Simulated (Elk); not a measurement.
Wanted: the native input for an Elk 11.2.3 (patched build) run.

```yaml
Task: electrostatic potential
Functional: RPBE
Potentials_or_basis: APW+lo light
rgkmax: 7
k_mesh: 9 × 9 × 1
Occupations: fermi-dirac, width 0.05 eV
Spin: no spin polarisation
tasks: "[0, 43, 33, 53]"
Muffin-tin_radii: Au 2.62 bohr
gmaxvr: 12
lmaxo: 7
nempty: 8
epspot: 1e-06
epsengy: 1e-05
maxscl: 120
tshift: no
```

The system is Au, a slab with vacuum.

```
CELL_PARAMETERS angstrom
2.89277 0.00000 0.00000
-1.44639 2.50522 0.00000
0.00000 0.00000 24.44776
ATOMIC_POSITIONS crystal
Au 0.66667 0.33333 0.30678
Au 0.33333 0.66667 0.40339
Au 0.00000 0.00000 0.50000
Au 0.66667 0.33333 0.59661
Au 0.33333 0.66667 0.69322
```

The cell isn't the ideal one: the (1 1 1) slab of Au, cut from the database cell, not relaxed.

These files were run (other wordings do the same):

elk.in

```
tasks
  0
  43
  33
  53

xctype
  100 117 130

rgkmax
  7.0

gmaxvr
  12.0

lmaxo
  7

nempty
  8

epspot
  1e-06

epsengy
  1e-05

maxscl
  120

stype
  3

swidth
  0.001837466

plot3d
  0 0 0
  1 0 0
  0 1 0
  0 0 1
  11 11 88

tshift
  .false.

sppath
  './'

avec
  5.46655030155 0.00000000000 0.00000000000
  -2.73327515077 4.73417143221 0.00000000000
  0.00000000000 0.00000000000 46.19957039212

atoms
  1
  'Au.in'
  5
  0.6666666667 0.3333333333 0.3067765742   0.000 0.000 0.000
  0.3333333333 0.6666666667 0.4033882871   0.000 0.000 0.000
  0.0000000000 0.0000000000 0.5000000000   0.000 0.000 0.000
  0.6666666667 0.3333333333 0.5966117129   0.000 0.000 0.000
  0.3333333333 0.6666666667 0.6932234258   0.000 0.000 0.000

ngridk
  9 9 1
```

Au.in

```
 'Au'                                       : spsymb
 'gold'                                     : spname
  -79.0000                                  : spzn
   359048.0562                              : spmass
  0.225018E-06    2.6200    44.0868    700    : rminsp, rmt, rmaxsp, nrmt
  22                                        : nstsp
   1   0   1   2.00000  T                   : nsp, lsp, ksp, occsp, spcore
   2   0   1   2.00000  T
   2   1   1   2.00000  T
   2   1   2   4.00000  T
   3   0   1   2.00000  T
   3   1   1   2.00000  T
   3   1   2   4.00000  T
   3   2   2   4.00000  T
   3   2   3   6.00000  T
   4   0   1   2.00000  T
   4   1   1   2.00000  T
   4   1   2   4.00000  T
   4   2   2   4.00000  T
   4   2   3   6.00000  T
   4   3   3   6.00000  F
   4   3   4   8.00000  F
   5   0   1   2.00000  T
   5   1   1   2.00000  F
   5   1   2   4.00000  F
   5   2   2   4.00000  F
   5   2   3   6.00000  F
   6   0   1   1.00000  F
   1                                        : apword
    0.1500   0  F                           : apwe0, apwdm, apwve
   0                                        : nlx
   7                                        : nlorb
   0   2                                    : lorbl, lorbord
    0.1500   0  F                           : lorbe0, lorbdm, lorbve
    0.1500   1  F
   1   2                                    : lorbl, lorbord
    0.1500   0  F                           : lorbe0, lorbdm, lorbve
    0.1500   1  F
   2   2                                    : lorbl, lorbord
    0.1500   0  F                           : lorbe0, lorbdm, lorbve
    0.1500   1  F
   3   2                                    : lorbl, lorbord
    0.1500   0  F                           : lorbe0, lorbdm, lorbve
    0.1500   1  F
   3   2                                    : lorbl, lorbord
    0.1500   0  F                           : lorbe0, lorbdm, lorbve
   -2.9275   0  T
   1   2                                    : lorbl, lorbord
    0.1500   0  F                           : lorbe0, lorbdm, lorbve
   -2.0422   0  T
   2   2                                    : lorbl, lorbord
    0.1500   0  F                           : lorbe0, lorbdm, lorbve
   -0.2406   0  T
```

Potentials or basis: APW+lo light.

Run with:

```console
$ OMP_NUM_THREADS=8 elk
```

Results of the run:

```json
{
  "Band gap on the k mesh": "none (metal or under the smearing width)",
  "Work function": "5.39 eV",
  "Density of states at the Fermi level": "2.72 states/eV per cell"
}
```

Caveat: levels beside a vacuum are less certain in this program; the basis is light, so values aren't converged; some core charge leaks from the spheres.

Wall time 44 s on 8 threads of Arm Neoverse V1 (shared host), peak memory 0.51 GiB.
